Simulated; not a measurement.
## HgIBr in the Cmc2_1 structure: from stress constants e to strain constants d (computed with an electronic-structure code)

Space group Cmc2_1 (No. 36), 6 atoms in the cell of the first input below: a = 4.544 Å, b = 4.544 Å, c = 13.832 Å, α = 90.00°, β = 90.00°, γ = 108.60°.

The structure comes from the Materials Project database of computed cells (whether it is a measured phase wasn't checked), relaxed without spin–orbit coupling to zero pressure (pressure 0.0 GPa with this functional, without spin–orbit coupling). Functional: PBE.

Input:

```yaml
crystal:
  lattice:
    - [2.6516125696, -3.6899414016, 0.0]
    - [2.6516125696, 3.6899414016, 0.0]
    - [0.0, 0.0, 13.8323345447]
  atoms:
    - { symbol: Br, position: [0.4032505559, 0.5967494441, 0.6202569711] }
    - { symbol: Br, position: [0.5967494441, 0.4032505559, 0.1202569711] }
    - { symbol: Hg, position: [0.1592324286, 0.8407675714, 0.497581549] }
    - { symbol: Hg, position: [0.8407675714, 0.1592324286, 0.997581549] }
    - { symbol: I, position: [0.1054845173, 0.8945154827, 0.8701624799] }
    - { symbol: I, position: [0.8945154827, 0.1054845173, 0.3701624799] }
basis:
  ecutwfc: 420
  ecutrho_ratio: 4
kpoints:
  mp_grid: { grid: [8, 8, 2] }
hamiltonian:
  xc: pbe
scf:
  occupations: { method: fixed }
output:
  forces: true
  stress: true
  eigenvalues: true
  polarization: {}
elastic:
  mode: relaxed_ion
  stencil: two_point
```

```bash
dft run input.yaml --threads 8 --pin off --max-ram 15360MiB --backend cpu --events-out ev --progress --plain --runs-dir out
```

Time: 15 min on 8 threads of Arm Neoverse V1, with other jobs on the host, peak memory 1.5 GiB.

Elastic constants with relaxed ions (GPa, engineering shears):

|  | xx | yy | zz | yz | xz | xy |
| --- | --- | --- | --- | --- | --- | --- |
| xx | 3.3 | 2.7 | 1.2 | 0.0 | 0.0 | 0.0 |
| yy | 2.7 | 8.1 | 0.9 | 0.0 | 0.0 | 0.0 |
| zz | 1.2 | 0.9 | 3.3 | 0.0 | 0.0 | 0.0 |
| yz | 0.0 | 0.0 | 0.0 | 2.1 | 0.0 | 0.0 |
| xz | 0.0 | 0.0 | 0.0 | 0.0 | 0.7 | 0.0 |
| xy | 0.0 | 0.0 | 0.0 | 0.0 | 0.0 | 3.4 |

Proper piezoelectric stress tensor e (C/m²):

```tsv
	xx	yy	zz	yz	xz	xy
x	0.000	0.000	0.000	0.000	0.049	0.000
y	0.000	0.000	0.000	0.052	0.000	0.000
z	0.038	-0.008	0.117	0.000	0.000	0.000
```

Signs follow the polarity of the cell as typed: the inverted crystal has all signs reversed.

Q: Which piezoelectric strain constant d is largest in size (symmetry may tie others with it)?

A: d = e C⁻¹ gives d(x; xz) = 69.0 pC/N. It is large because the crystal is soft to this strain: 1/(C⁻¹) for xz is 0.7 GPa, against 8 GPa for the stiffest diagonal constant.

|  | xx | yy | zz | yz | xz | xy |
| --- | --- | --- | --- | --- | --- | --- |
| x | 0.0 | 0.0 | 0.0 | 0.0 | 69.0 | 0.0 |
| y | 0.0 | 0.0 | 0.0 | 25.2 | 0.0 | 0.0 |
| z | 3.8 | -6.3 | 36.0 | 0.0 | 0.0 | 0.0 |

Caveats: no phonons were computed, so distortions that enlarge the cell are untested, and the real phase may be another, perhaps a centrosymmetric one without piezoelectricity; no spin-orbit coupling, which matters for these elements.

The largest strain response comes from compliance rather than from unusually strong electromechanical coupling. The xz and yz shears have nearly equal stress constants, 0.049 and 0.052 C/m², yet their strain constants are 69.0 and 25.2 pC/N because the xz shear is much softer. The largest stress constant, 0.117 C/m² for zz, gives only 36.0 pC/N.

The coordinates describe nearly linear I–Hg–Br molecules lying in the yz plane, with their Br ends all tilted towards the same side along z. Shear can therefore shift or tilt whole molecules against weak intermolecular contacts while hardly straining the covalent Hg–halogen bonds. Part of the softness may instead come from PBE's lack of dispersion attraction, which tends to expand molecular crystals and would inflate d through the compliance. The ranking by softness is thus clearer than the absolute size of 69.0 pC/N. The calculation also assumes perfect head-to-tail order of I and Br; exchange disorder between them, plausible in a mixed halide, would probably weaken the polar response.
